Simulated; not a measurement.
# SiO2: moving one atom along a line

Aim: for SiO2, measure how stiffly atom 1 (Si) is held.

Method: DFT LDA, scalar-relativistic, plane waves, PAW.

## Step 1: The system as given

The structure is tetragonal, space group I-42d (No. 122). Conventional cell: a = 4.748 Å, b = 4.748 Å, c = 7.488 Å, α = 90.00°, β = 90.00°, γ = 90.00°. Si (site symmetry -4) has 4 O at 1.62 Å in its first shell of neighbours. Around O (site symmetry 2) lie 2 Si at 1.62 Å.

Coordinates:

```cif
data_structure
_symmetry_space_group_name_H-M 'P 1'
_symmetry_Int_Tables_number 1
_cell_length_a 5.0289
_cell_length_b 5.0289
_cell_length_c 5.0289
_cell_angle_alpha 123.661
_cell_angle_beta 123.661
_cell_angle_gamma 83.768
_cell_volume 84.41
loop_
_atom_site_label
_atom_site_type_symbol
_atom_site_fract_x
_atom_site_fract_y
_atom_site_fract_z
_atom_site_occupancy
Si1 Si 0.00000 0.00000 0.00000 1
Si2 Si 0.75000 0.25000 0.50000 1
O1 O 0.99838 0.62500 0.87338 1
O2 O 0.37500 0.24838 0.37338 1
O3 O 0.75162 0.12500 0.12662 1
O4 O 0.87500 0.00162 0.62662 1
```

No relaxation comes first: the listed cell is the starting point.

## Step 2: Zero of energy

The reference gives a free energy of -3445.3237 eV, pressure -2.94 GPa, largest force 0.288 eV/Å and gap on the mesh 5.82 eV. It was computed beforehand with the settings of the runs below.

## Step 3: Next: moving one atom along a line

Atom 1 (Si) is moved by x along the Cartesian unit vector (0.000, 1.000, 0.000); the cell and all other atoms stay fixed. Forces below are components along that vector, summed over the moved atoms. In a periodic cell its images move with it.

## Step 4: Point x = -0.200 Å

Contents of input.yaml:

```yaml
crystal:
  lattice:
    - [-2.37405, 2.37405, 3.744]
    - [2.37405, -2.37405, 3.744]
    - [2.37405, 2.37405, -3.744]
  atoms:
    - { symbol: Si, position: [-0.042122112, 0.0, -0.042122112] }
    - { symbol: Si, position: [0.75, 0.25, 0.5] }
    - { symbol: O, position: [0.99838, 0.625, 0.87338] }
    - { symbol: O, position: [0.375, 0.24838, 0.37338] }
    - { symbol: O, position: [0.75162, 0.125, 0.12662] }
    - { symbol: O, position: [0.875, 0.00162, 0.62662] }
basis:
  ecutwfc: 420
kpoints:
  mp_grid: { grid: [8, 8, 8] }
hamiltonian:
  xc: lda
scf:
  occupations: { method: gaussian, width: 0.05 }
output:
  forces: true
  stress: true
  eigenvalues: true
```

Started as:

```sh
$ dft run input.yaml --threads 2 --pin off --max-ram 5120MiB --backend cpu --events-out ev --progress --plain --runs-dir out
```

What it wrote, cut to the lines that bear on the results:

```text
Warning: RAYON_NUM_THREADS=2 ignored (pool sized by the plan → 2); use --threads N
[...]
Pseudopotentials: kind: paw
Pseudopotential: Si, paw, valence charge 4, recommended cutoff 420 eV (normal), Si.paw
Pseudopotential: O, paw, valence charge 6, recommended cutoff 420 eV (normal), O.paw
Functional definition: SPW92
[...]
Crystal: 6 atoms, lattice volume = 84.406 Å³
Basis set: ecut = 420 eV, 1637 PW (Γ)
Bands: 22, of which v1, the nominal top of the filled ones, is band 16 counted from 1 (15 counted from 0)
Symmetry: 1 space group operations
Space group: P1 (ITA 1), of the structure as read, at distance tolerance 4.4e-5 Å
k-points: 260 of 512 (time reversal used)
[...]
SCF iter   1: F=—  HF=-3444.495697 eV  |F-HF|=—  |Δ(HF+E_count)|=         —  Δρ=1.20e-2  dr2=1.09e-1  ethr=1.77e-3  ⟨swp⟩=6.8  Hψ=33887  notcnv=0  defer=7
[...]
SCF iter   8: F=-3444.464902 eV  HF=-3444.464902 eV  |F-HF|=3.27e-9  |Δ(HF+E_count)|=   2.76e-8  Δρ=2.86e-6  dr2=4.88e-9  ethr=3.13e-10  ⟨swp⟩=5.0  Hψ=19446  notcnv=0
[...]
SCF converged after 8 iterations
Free energy (F): -3444.464902 eV
[...]
E sigma→0 (E₀):  -3444.464902 eV
Fermi energy:    3.858729 eV
[...]
--- Forces (eV/Å), atoms counted from 1 ---
  atom   1  Si     0.48822867     8.63294818    -2.36038976
  atom   2  Si     0.80328545    -1.55192243     0.14695344
  atom   3  O      0.66089865    -1.21592584     0.57673998
  atom   4  O     -1.00314038    -1.52868894    -0.81725738
  atom   5  O      0.92434822    -0.56201980    -0.75386958
  atom   6  O     -1.87362502    -3.77437664     3.20780755
[...]
--- Stress (GPa, compression-positive) ---
        0.007796       2.906102      -8.716625
        2.906102      -0.373714     -10.115722
       -8.716626     -10.115721       0.794684
  P = ⅓ Tr σ = 0.1429 GPa (1.429 kbar)
--- Band table (eV; the first three rows and the last of 260) ---
  k-point 0: bands = ["-18.3598", "-16.6071", "-15.6474", "-14.9230", "-8.0672", "-4.8917", "-4.3648", "-3.9040", "-1.8470", "-1.4738", "-0.9144", "-0.5941", "-0.3363", "0.1805", "0.9960", "1.1463", "6.5097", "9.1322", "11.6743", "11.8758", "12.0228"]
[...]
```

Wall time 13 s (2 threads of Intel Xeon 6975P-C (Granite Rapids), shared host); peak memory 0.67 GiB.

## Step 5: Point x = 0.160 Å

Edit input.yaml of step 4 so:

```diff
@@ -6,3 +6,3 @@
   atoms:
-    - { symbol: Si, position: [-0.042122112, 0.0, -0.042122112] }
+    - { symbol: Si, position: [0.0336976896, 0.0, 0.0336976896] }
     - { symbol: Si, position: [0.75, 0.25, 0.5] }
```

Started as:

```sh
$ dft run input.yaml --threads 2 --pin off --max-ram 5120MiB --backend cpu --events-out ev --progress --plain --runs-dir out
```

What it wrote, cut to the lines that bear on the results:

```text
Warning: RAYON_NUM_THREADS=2 ignored (pool sized by the plan → 2); use --threads N
[...]
[... 4 set-up lines as earlier in the session ...]
[...]
Crystal: 6 atoms, lattice volume = 84.406 Å³
Basis set: ecut = 420 eV, 1637 PW (Γ)
Bands: 22, of which v1, the nominal top of the filled ones, is band 16 counted from 1 (15 counted from 0)
[... 2 set-up lines as earlier in the session ...]
k-points: 260 of 512 (time reversal used)
[...]
SCF iter   1: F=—  HF=-3444.806090 eV  |F-HF|=—  |Δ(HF+E_count)|=         —  Δρ=1.20e-2  dr2=1.09e-1  ethr=1.77e-3  ⟨swp⟩=6.8  Hψ=33850  notcnv=0  defer=7
[...]
SCF iter   7: F=-3444.775155 eV  HF=-3444.775156 eV  |F-HF|=6.47e-8  |Δ(HF+E_count)|=   7.78e-8  Δρ=1.03e-5  dr2=7.22e-8  ethr=3.13e-10  ⟨swp⟩=5.0  Hψ=21117  notcnv=0
[...]
SCF converged after 7 iterations
Free energy (F): -3444.775155 eV
[...]
E sigma→0 (E₀):  -3444.775155 eV
Fermi energy:    3.817446 eV
[...]
--- Forces (eV/Å), atoms counted from 1 ---
  atom   1  Si    -0.25075292    -6.88222252    -1.49019144
  atom   2  Si    -0.64489048     1.24876562     0.09449279
  atom   3  O     -0.73829693     0.41417191    -0.60511671
  atom   4  O      1.26844160     2.81263499     2.28195101
  atom   5  O     -0.56297701     1.04081121     0.48645315
  atom   6  O      0.92841409     1.36577038    -0.76760593
[...]
--- Stress (GPa, compression-positive) ---
       -0.806519       1.872618       6.845202
        1.872618      -1.021716       7.939397
        6.845203       7.939397      -1.051578
  P = ⅓ Tr σ = -0.9599 GPa (-9.599 kbar)
--- Band table (eV; the first three rows and the last of 260) ---
[... band rows left out ...]
[...]
```

Wall time 12 s (2 threads of Intel Xeon 6975P-C (Granite Rapids), shared host); peak memory 0.66 GiB.

## Step 6: x = -0.120 Å

Edit input.yaml of step 5 so:

```diff
@@ -6,3 +6,3 @@
   atoms:
-    - { symbol: Si, position: [0.0336976896, 0.0, 0.0336976896] }
+    - { symbol: Si, position: [-0.0252732672, 0.0, -0.0252732672] }
     - { symbol: Si, position: [0.75, 0.25, 0.5] }
```

Started as:

```sh
$ dft run input.yaml --threads 2 --pin off --max-ram 5120MiB --backend cpu --events-out ev --progress --plain --runs-dir out
```

What it wrote, cut to the lines that bear on the results:

```text
[...]
SCF converged after 7 iterations
Free energy (F): -3445.015665 eV
[...]
E sigma→0 (E₀):  -3445.015665 eV
Fermi energy:    3.779630 eV
[...]
--- Forces (eV/Å), atoms counted from 1 ---
  atom   1  Si     0.10600303     5.14577961    -0.82891985
  atom   2  Si     0.48496993    -0.94082485     0.05329334
  atom   3  O      0.44688844    -0.85771657     0.38273310
  atom   4  O     -0.82573446    -1.13816864    -0.67122400
  atom   5  O      0.54849334    -0.25305096    -0.45184320
  atom   6  O     -0.76059272    -1.95597845     1.51595468
[...]
--- Stress (GPa, compression-positive) ---
       -1.442570       1.058587      -5.058608
        1.058587      -1.551475      -5.860037
       -5.058608      -5.860037      -2.473956
  P = ⅓ Tr σ = -1.8227 GPa (-18.227 kbar)
--- Band table (eV; the first three rows and the last of 260) ---
  k-point 0: bands = ["-18.1419", "-16.3225", "-15.7448", "-15.2729", "-8.0196", "-4.6822", "-4.4256", "-4.0244", "-1.7192", "-1.3108", "-0.7405", "-0.5465", "-0.4480", "-0.0047", "0.8922", "0.9608", "6.5981", "9.2263", "11.8078", "11.9115", "12.0293"]
[...]
```

It took 12 s on 2 threads of Intel Xeon 6975P-C (Granite Rapids), shared host; peak memory 0.67 GiB.

## Step 7: Point x = 0.080 Å

Edit input.yaml of step 6 so:

```diff
@@ -6,3 +6,3 @@
   atoms:
-    - { symbol: Si, position: [-0.0252732672, 0.0, -0.0252732672] }
+    - { symbol: Si, position: [0.0168488448, 0.0, 0.0168488448] }
     - { symbol: Si, position: [0.75, 0.25, 0.5] }
```

Started as:

```sh
$ dft run input.yaml --threads 2 --pin off --max-ram 5120MiB --backend cpu --events-out ev --progress --plain --runs-dir out
```

What it wrote, cut to the lines that bear on the results:

```text
Warning: RAYON_NUM_THREADS=2 ignored (pool sized by the plan → 2); use --threads N
[...]
[... 4 set-up lines as earlier in the session ...]
[...]
Crystal: 6 atoms, lattice volume = 84.406 Å³
Basis set: ecut = 420 eV, 1637 PW (Γ)
Bands: 22, of which v1, the nominal top of the filled ones, is band 16 counted from 1 (15 counted from 0)
[... 2 set-up lines as earlier in the session ...]
k-points: 260 of 512 (time reversal used)
[...]
SCF iter   1: F=—  HF=-3445.218251 eV  |F-HF|=—  |Δ(HF+E_count)|=         —  Δρ=1.20e-2  dr2=1.10e-1  ethr=1.77e-3  ⟨swp⟩=6.6  Hψ=33523  notcnv=0  defer=2
[...]
SCF iter   7: F=-3445.186987 eV  HF=-3445.186987 eV  |F-HF|=8.09e-9  |Δ(HF+E_count)|=   5.78e-8  Δρ=3.91e-6  dr2=9.85e-9  ethr=3.13e-10  ⟨swp⟩=4.0  Hψ=18945  notcnv=0
[...]
SCF converged after 7 iterations
Free energy (F): -3445.186987 eV
[...]
E sigma→0 (E₀):  -3445.186987 eV
Fermi energy:    3.758402 eV
[...]
--- Forces (eV/Å), atoms counted from 1 ---
  atom   1  Si    -0.03144860    -3.42232133    -0.36538228
  atom   2  Si    -0.32393202     0.62924826     0.02373576
  atom   3  O     -0.35949703     0.08064850    -0.29772984
  atom   4  O      0.33897278     1.20385540     0.89172815
  atom   5  O     -0.31337351     0.66936176     0.26625061
  atom   6  O      0.68927111     0.83919115    -0.51860272
[...]
--- Stress (GPa, compression-positive) ---
       -1.898686       0.472065       3.336387
        0.472065      -1.943233       3.859836
        3.336388       3.859836      -3.482245
  P = ⅓ Tr σ = -2.4414 GPa (-24.414 kbar)
--- Band table (eV; the first three rows and the last of 260) ---
[... band rows left out ...]
[...]
```

Run time: 12 s. Hardware: 2 threads of Intel Xeon 6975P-C (Granite Rapids), shared host; peak memory 0.67 GiB.

## Step 8: At x = -0.040 Å

Edit input.yaml of step 7 so:

```diff
@@ -6,3 +6,3 @@
   atoms:
-    - { symbol: Si, position: [0.0168488448, 0.0, 0.0168488448] }
+    - { symbol: Si, position: [-0.0084244224, 0.0, -0.0084244224] }
     - { symbol: Si, position: [0.75, 0.25, 0.5] }
```

Started as:

```sh
$ dft run input.yaml --threads 2 --pin off --max-ram 5120MiB --backend cpu --events-out ev --progress --plain --runs-dir out
```

What it wrote, cut to the lines that bear on the results:

```text
[...]
SCF converged after 7 iterations
Free energy (F): -3445.289578 eV
[...]
E sigma→0 (E₀):  -3445.289578 eV
Fermi energy:    3.743860 eV
[...]
--- Forces (eV/Å), atoms counted from 1 ---
  atom   1  Si     0.00393337     1.70856525    -0.09088797
  atom   2  Si     0.16214414    -0.31523465     0.00594616
  atom   3  O      0.16377790    -0.47846684     0.13814790
  atom   4  O     -0.51247359    -0.46205485    -0.29893636
  atom   5  O      0.17544710     0.10058207    -0.14612706
  atom   6  O      0.00717138    -0.55338584     0.39185871
[...]
--- Stress (GPa, compression-positive) ---
       -2.173084       0.118245      -1.657326
        0.118245      -2.183610      -1.915465
       -1.657326      -1.915464      -4.084037
  P = ⅓ Tr σ = -2.8136 GPa (-28.136 kbar)
--- Band table (eV; the first three rows and the last of 260) ---
  k-point 0: bands = ["-18.0297", "-15.9913", "-15.7976", "-15.6339", "-7.9940", "-4.5018", "-4.4601", "-4.1637", "-1.6523", "-1.2145", "-0.5704", "-0.5238", "-0.4973", "-0.1707", "0.8368", "0.8457", "6.6420", "9.2763", "11.9077", "11.9262", "12.0046"]
[...]
```

Wall time 12 s (2 threads of Intel Xeon 6975P-C (Granite Rapids), shared host); peak memory 0.68 GiB.

## Step 9: x = 0.180 Å

Edit input.yaml of step 8 so:

```diff
@@ -6,3 +6,3 @@
   atoms:
-    - { symbol: Si, position: [-0.0084244224, 0.0, -0.0084244224] }
+    - { symbol: Si, position: [0.0379099008, 0.0, 0.0379099008] }
     - { symbol: Si, position: [0.75, 0.25, 0.5] }
```

Started as:

```sh
$ dft run input.yaml --threads 2 --pin off --max-ram 5120MiB --backend cpu --events-out ev --progress --plain --runs-dir out
```

What it wrote, cut to the lines that bear on the results:

```text
[...]
SCF converged after 7 iterations
Free energy (F): -3444.628783 eV
[...]
E sigma→0 (E₀):  -3444.628783 eV
Fermi energy:    3.838759 eV
[...]
--- Forces (eV/Å), atoms counted from 1 ---
  atom   1  Si    -0.35655137    -7.75584756    -1.89844233
  atom   2  Si    -0.72431545     1.40099516     0.11939593
  atom   3  O     -0.83209199     0.48983802    -0.68030307
  atom   4  O      1.55819218     3.28045294     2.72376190
  atom   5  O     -0.61421670     1.12958102     0.53328856
  atom   6  O      0.96890392     1.45489405    -0.79772345
[...]
--- Stress (GPa, compression-positive) ---
       -0.421730       2.362554       7.769162
        2.362554      -0.710852       9.014614
        7.769163       9.014614      -0.182112
  P = ⅓ Tr σ = -0.4382 GPa (-4.382 kbar)
--- Band table (eV; the first three rows and the last of 260) ---
  k-point 0: bands = ["-18.2961", "-16.5412", "-15.6754", "-15.0087", "-8.0535", "-4.8389", "-4.3817", "-3.9294", "-1.8100", "-1.4288", "-0.8736", "-0.5841", "-0.3671", "0.1348", "0.9662", "1.0960", "6.5360", "9.1594", "11.7098", "11.8872", "12.0278"]
[...]
```

Run time: 12 s. Hardware: 2 threads of Intel Xeon 6975P-C (Granite Rapids), shared host; peak memory 0.68 GiB.

## Step 10: At x = 0.140 Å

Edit input.yaml of step 9 so:

```diff
@@ -6,3 +6,3 @@
   atoms:
-    - { symbol: Si, position: [0.0379099008, 0.0, 0.0379099008] }
+    - { symbol: Si, position: [0.0294854784, 0.0, 0.0294854784] }
     - { symbol: Si, position: [0.75, 0.25, 0.5] }
```

Started as:

```sh
$ dft run input.yaml --threads 2 --pin off --max-ram 5120MiB --backend cpu --events-out ev --progress --plain --runs-dir out
```

What it wrote, cut to the lines that bear on the results:

```text
Warning: RAYON_NUM_THREADS=2 ignored (pool sized by the plan → 2); use --threads N
[...]
[... 4 set-up lines as earlier in the session ...]
[...]
Crystal: 6 atoms, lattice volume = 84.406 Å³
Basis set: ecut = 420 eV, 1637 PW (Γ)
Bands: 22, of which v1, the nominal top of the filled ones, is band 16 counted from 1 (15 counted from 0)
[... 2 set-up lines as earlier in the session ...]
k-points: 260 of 512 (time reversal used)
[...]
SCF iter   1: F=—  HF=-3444.935097 eV  |F-HF|=—  |Δ(HF+E_count)|=         —  Δρ=1.20e-2  dr2=1.09e-1  ethr=1.77e-3  ⟨swp⟩=6.7  Hψ=33780  notcnv=0  defer=6
[...]
SCF iter   7: F=-3444.904092 eV  HF=-3444.904092 eV  |F-HF|=4.48e-8  |Δ(HF+E_count)|=   7.16e-8  Δρ=8.61e-6  dr2=5.03e-8  ethr=3.13e-10  ⟨swp⟩=4.8  Hψ=20035  notcnv=0
[...]
SCF converged after 7 iterations
Free energy (F): -3444.904092 eV
[...]
E sigma→0 (E₀):  -3444.904092 eV
Fermi energy:    3.794919 eV
[...]
--- Forces (eV/Å), atoms counted from 1 ---
  atom   1  Si    -0.16817535    -6.01223927    -1.13418613
  atom   2  Si    -0.56509356     1.09532663     0.07245053
  atom   3  O     -0.64357233     0.33516042    -0.52880888
  atom   4  O      1.00304777     2.37114448     1.88011270
  atom   5  O     -0.50717070     0.95008700     0.43624070
  atom   6  O      0.88092063     1.26046877    -0.72582057
[...]
--- Stress (GPa, compression-positive) ---
       -1.146907       1.437595       5.942544
        1.437595      -1.302776       6.888561
        5.942545       6.888561      -1.815094
  P = ⅓ Tr σ = -1.4216 GPa (-14.216 kbar)
--- Band table (eV; the first three rows and the last of 260) ---
[... band rows left out ...]
[...]
```

Wall time 12 s (2 threads of Intel Xeon 6975P-C (Granite Rapids), shared host); peak memory 0.67 GiB.

## Step 11: At x = 0.100 Å

Edit input.yaml of step 10 so:

```diff
@@ -6,3 +6,3 @@
   atoms:
-    - { symbol: Si, position: [0.0294854784, 0.0, 0.0294854784] }
+    - { symbol: Si, position: [0.021061056, 0.0, 0.021061056] }
     - { symbol: Si, position: [0.75, 0.25, 0.5] }
```

Started as:

```sh
$ dft run input.yaml --threads 2 --pin off --max-ram 5120MiB --backend cpu --events-out ev --progress --plain --runs-dir out
```

What it wrote, cut to the lines that bear on the results:

```text
Warning: RAYON_NUM_THREADS=2 ignored (pool sized by the plan → 2); use --threads N
[...]
[... 4 set-up lines as earlier in the session ...]
[...]
Crystal: 6 atoms, lattice volume = 84.406 Å³
Basis set: ecut = 420 eV, 1637 PW (Γ)
Bands: 22, of which v1, the nominal top of the filled ones, is band 16 counted from 1 (15 counted from 0)
[... 2 set-up lines as earlier in the session ...]
k-points: 260 of 512 (time reversal used)
[...]
SCF iter   1: F=—  HF=-3445.141154 eV  |F-HF|=—  |Δ(HF+E_count)|=         —  Δρ=1.20e-2  dr2=1.10e-1  ethr=1.77e-3  ⟨swp⟩=6.6  Hψ=33544  notcnv=0  defer=4
[...]
SCF iter   7: F=-3445.109943 eV  HF=-3445.109943 eV  |F-HF|=1.55e-8  |Δ(HF+E_count)|=   6.13e-8  Δρ=5.16e-6  dr2=1.79e-8  ethr=3.13e-10  ⟨swp⟩=4.0  Hψ=18979  notcnv=0
[...]
SCF converged after 7 iterations
Free energy (F): -3445.109943 eV
[...]
E sigma→0 (E₀):  -3445.109943 eV
Fermi energy:    3.768322 eV
[...]
--- Forces (eV/Å), atoms counted from 1 ---
  atom   1  Si    -0.06139112    -4.28259435    -0.57304905
  atom   2  Si    -0.40456661     0.78541774     0.03705039
  atom   3  O     -0.45362869     0.16811253    -0.37467640
  atom   4  O      0.53968986     1.56698736     1.18723357
  atom   5  O     -0.38223454     0.76402985     0.32602277
  atom   6  O      0.76211513     0.99802106    -0.60258435
[...]
--- Stress (GPa, compression-positive) ---
       -1.693252       0.736503       4.190758
        0.736503      -1.765574       4.851395
        4.190758       4.851395      -3.029332
  P = ⅓ Tr σ = -2.1627 GPa (-21.627 kbar)
--- Band table (eV; the first three rows and the last of 260) ---
[... band rows left out ...]
[...]
```

It took 12 s on 2 threads of Intel Xeon 6975P-C (Granite Rapids), shared host; peak memory 0.67 GiB.

## Step 12: x = 0.060 Å

Edit input.yaml of step 11 so:

```diff
@@ -6,3 +6,3 @@
   atoms:
-    - { symbol: Si, position: [0.021061056, 0.0, 0.021061056] }
+    - { symbol: Si, position: [0.0126366336, 0.0, 0.0126366336] }
     - { symbol: Si, position: [0.75, 0.25, 0.5] }
```

Started as:

```sh
$ dft run input.yaml --threads 2 --pin off --max-ram 5120MiB --backend cpu --events-out ev --progress --plain --runs-dir out
```

What it wrote, cut to the lines that bear on the results:

```text
[...]
SCF converged after 7 iterations
Free energy (F): -3445.246850 eV
[...]
E sigma→0 (E₀):  -3445.246850 eV
Fermi energy:    3.750117 eV
[...]
--- Forces (eV/Å), atoms counted from 1 ---
  atom   1  Si    -0.01327092    -2.56449241    -0.20492397
  atom   2  Si    -0.24310964     0.47247074     0.01336243
  atom   3  O     -0.26661406    -0.00902606    -0.22142018
  atom   4  O      0.15711404     0.86616732     0.62729926
  atom   5  O     -0.24047980     0.57405438     0.20356324
  atom   6  O      0.60635910     0.66081789    -0.41787969
[...]
--- Stress (GPa, compression-positive) ---
       -2.058673       0.265839       2.492804
        0.265839      -2.082966       2.882295
        2.492805       2.882295      -3.833577
  P = ⅓ Tr σ = -2.6584 GPa (-26.584 kbar)
--- Band table (eV; the first three rows and the last of 260) ---
  k-point 0: bands = ["-18.0473", "-16.0773", "-15.7892", "-15.5434", "-7.9981", "-4.5398", "-4.4546", "-4.1320", "-1.6628", "-1.2304", "-0.6075", "-0.5190", "-0.4972", "-0.1359", "0.8456", "0.8651", "6.6352", "9.2683", "11.8875", "11.9241", "12.0126"]
[...]
```

It took 13 s on 2 threads of Intel Xeon 6975P-C (Granite Rapids), shared host; peak memory 0.67 GiB.

## Step 13: Results of the scan

Collected from the runs (energy zero: the undisturbed cell):

| x (Å) | ΔE (meV/cell) | force on the moved atoms (eV/Å) | pressure (GPa) | gap on the mesh (eV) |
| --- | --- | --- | --- | --- |
| -0.200 | 858.8 | 8.633 | 0.1 | 5.30 |
| -0.120 | 308.1 | 5.146 | -1.8 | 5.64 |
| -0.040 | 34.2 | 1.709 | -2.8 | 5.80 |
| 0.000 | 0.0 | 0.000 | -2.9 | 5.82 |
| 0.060 | 76.9 | -2.564 | -2.7 | 5.77 |
| 0.080 | 136.8 | -3.422 | -2.4 | 5.73 |
| 0.100 | 213.8 | -4.283 | -2.2 | 5.69 |
| 0.140 | 419.6 | -6.012 | -1.4 | 5.57 |
| 0.160 | 548.6 | -6.882 | -1.0 | 5.48 |
| 0.180 | 695.0 | -7.756 | -0.4 | 5.39 |

Not run, since symmetry makes them alike: 0.200 repeats -0.200, -0.160 repeats 0.160, 0.120 repeats -0.120, -0.080 repeats 0.080, 0.040 repeats -0.040. Energy, pressure and gap are the same there.

## Step 14: Results

| quantity | value |
| --- | --- |
| force constant along x, from the points at -0.040, 0 and 0.060 Å | 42.73 eV/Å² |

What this shows: The restoring force grows by 42.73 eV/Å per Å near the site; for the mass of Si against a rigid frame that is a vibration of about 643 cm⁻¹. The undisturbed cell stays the lowest of the sampled points. The gap on the mesh stays between 5.30 and 5.82 eV.
